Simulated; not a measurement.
Input and command of a plane-wave DFT calculation:

```yaml
crystal:
  lattice:
    - [1.8412674628, -7.2960000282, 0.0]
    - [1.8412674628, 7.2960000282, 0.0]
    - [0.0, 0.0, 3.6597919947]
  atoms:
    - { symbol: Hf, position: [0.8853802177, 0.0989608338, 0.7655479947] }
    - { symbol: Hf, position: [0.0963057451, 0.8880353064, 0.2655479947] }
    - { symbol: Si, position: [0.5588582398, 0.4489712345, 0.7422260027] }
    - { symbol: Si, position: [0.4502987788, 0.5575306955, 0.2422260027] }
    - { symbol: Si, position: [0.2548603383, 0.752969136, 0.7422260027] }
    - { symbol: Si, position: [0.7542966803, 0.253532794, 0.2422260027] }
basis:
  ecutwfc: 420
kpoints:
  mp_grid: { grid: [10, 10, 10] }
hamiltonian:
  xc: pbe
scf:
  occupations: { method: gaussian, width: 0.15 }
output:
  forces: true
  stress: true
  eigenvalues: true
```

```bash
dft run input.yaml --threads 2 --pin off --max-ram 5120MiB --backend cpu --events-out ev --progress --plain --runs-dir out
```

Processor: AMD EPYC 9R45 96-Core Processor (Zen 5), 2 threads, on a host shared with other jobs.

**Question.** Estimate time, memory and problem size.

**Answer.** About 32 s on 2 threads of AMD EPYC 9R45 96-Core Processor (Zen 5), on a shared host, peak memory 1.5 GiB. It solves 41 bands at 504 k points (the mesh reduced by the symmetry that the task leaves, which can be less than the crystal's) with about 1927 plane waves, in 7 SCF iterations.
